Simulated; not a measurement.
## How much do the gradients of Na3ScF6 depend on the method?

Cell: a computed structure from the Materials Project (it need not be an observed phase), atoms as given.

Space group P2_1/c (No. 14); a = 5.5181, b = 5.7812, c = 9.6395 Å, β = 123.76°.

| site | Wyckoff | site symmetry | x | y | z |
| --- | --- | --- | --- | --- | --- |
| Na1 | 4e | 1 | 0.2786 | 0.4397 | 0.2591 |
| Na5 | 2d | -1 | 0.5000 | 0.5000 | 0.0000 |
| Sc | 2a | -1 | 0.0000 | 0.5000 | 0.5000 |
| F9 | 4e | 1 | 0.2522 | 0.7881 | 0.5802 |
| F13 | 4e | 1 | 0.6444 | 0.6795 | 0.4445 |
| F17 | 4e | 1 | 0.8960 | 0.9310 | 0.7666 |

One atom of each set is listed.

First run. Level of theory: DFT, PBE, plane waves and PAW, scalar-relativistic, 420 eV cutoff, Γ-centred 5×4×3 k-points, Fermi–Dirac smearing 0.02 eV.

```tsv
site	V_zz (10²¹ V/m²)	η
Na1	-0.85	0.65
Na5	-0.66	0.68
Sc	0.94	0.80
F9	2.47	0.38
F13	1.98	0.39
F17	2.14	0.60
```

Second run. The same atoms and settings, except that the functional is r2SCAN and the cutoff is 500 eV.

**Question.** Given the first result, estimate the second.

**Answer.** 

| site | V_zz | η | change of V_zz |
| --- | --- | --- | --- |
| Na1 | -0.89 | 0.67 | -0.04 |
| Na5 | -0.68 | 0.67 | -0.02 |
| Sc | 0.94 | 0.83 | 0.00 |
| F9 | 2.30 | 0.44 | -0.17 |
| F13 | 1.85 | 0.50 | -0.13 |
| F17 | 2.02 | 0.55 | -0.12 |

The largest change of V_zz is on F9, from 2.47 to 2.30. In per cent, |V_zz| changes by +2 to +5 on Na, 0 on Sc, -7 to -6 on F (all sites that start above 0.5).

Timing: of two timed runs behind this (inputs of 20 atoms), the shorter took 54 s of wall time and the longer 2.3 min, on one thread of Arm Neoverse V1. Launch command: `dft run input.yaml --threads 1 --pin off --max-ram 2560MiB --backend cpu --events-out ev --progress --plain --runs-dir out`. The hosts were shared, so the times are rough. The program was a development build.
